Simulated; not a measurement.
Write the native input for the program that does the following.

```
Task                                : band structure
Functional                          : PBEsol
Potentials or basis                 : built-in PAW
Cutoff                              : 420 eV (not typed: the program's choice for these potentials)
k mesh                              : 9 × 9 × 2
Occupations                         : fermi-dirac, width 0.05 eV
Spin                                : no spin polarisation
Path                                : [["G", "M", "K", "G", "A", "L", "H", "A"], ["L", "M"], ["K", "H"]]
Points for each segment of the path : 14
```

The system is Te2W.

```
CELL_PARAMETERS angstrom
3.56155 0.00000 0.00000
-1.78077 3.08439 0.00000
0.00000 0.00000 14.84723
ATOMIC_POSITIONS crystal
W 0.66667 0.33333 0.75000
W 0.33333 0.66667 0.25000
Te 0.33333 0.66667 0.62918
Te 0.66667 0.33333 0.37082
Te 0.66667 0.33333 0.12918
Te 0.33333 0.66667 0.87082
```

Measurements of this composition are mostly on another form, of space group No. 31.

One way to write it, as run:

input.yaml

```yaml
crystal:
  lattice:
    - [3.5615466478, 0.0, 0.0]
    - [-1.7807733239, 3.0843898738, 0.0]
    - [0.0, 0.0, 14.8472257]
  atoms:
    - { symbol: W, position: [0.6666666667, 0.3333333333, 0.75] }
    - { symbol: W, position: [0.3333333333, 0.6666666667, 0.25] }
    - { symbol: Te, position: [0.3333333333, 0.6666666667, 0.6291849] }
    - { symbol: Te, position: [0.6666666667, 0.3333333333, 0.3708151] }
    - { symbol: Te, position: [0.6666666667, 0.3333333333, 0.1291849] }
    - { symbol: Te, position: [0.3333333333, 0.6666666667, 0.8708151] }
hamiltonian:
  xc: pbesol
  pseudopotentials: { kind: paw }
kpoints:
  mp_grid: { grid: [9, 9, 2] }
  band_path:
    path:
      - [[0.0, 0.0, 0.0], [0.5, 0.0, 0.0], [0.3333333333, 0.3333333333, 0.0], [0.0, 0.0, 0.0], [0.0, 0.0, 0.5], [0.5, 0.0, 0.5], [0.3333333333, 0.3333333333, 0.5], [0.0, 0.0, 0.5]]
      - [[0.5, 0.0, 0.5], [0.5, 0.0, 0.0]]
      - [[0.3333333333, 0.3333333333, 0.0], [0.3333333333, 0.3333333333, 0.5]]
    npoints: 14
scf:
  occupations: { method: fermi_dirac, width: 0.05 }
  n_extra_bands: 15
output:
  forces: true
  stress: true
  eigenvalues: true
  fatbands: false
```

Potentials or basis: built-in PAW.

Launch:

```bash
$ dft run input.yaml --threads 2 --pin off --max-ram 5632MiB --backend cpu --events-out ev --progress --plain --runs-dir out
```

It gave:

```yaml
Pressure: -2.5 GPa
Largest_force: 0.060 eV/Å
Band_gap_on_the_k_mesh: 0.94 eV, direct
Band_gap_along_the_path: 0.94 eV, direct
```

Caveat: spin-orbit coupling is left out, which moves the levels of the heavy elements; this functional lacks dispersion, which binds the layers, so the pressure and a relaxed spacing across them are unreliable; the PAW data sets come from PBE, with cores solved anew for the run's functional, which leaves a small shift of forces and pressure.

Run time: 30 s on 2 threads of Intel(R) Xeon(R) Processor @ 2.70GHz, on a shared host, peak memory 0.85 GiB.
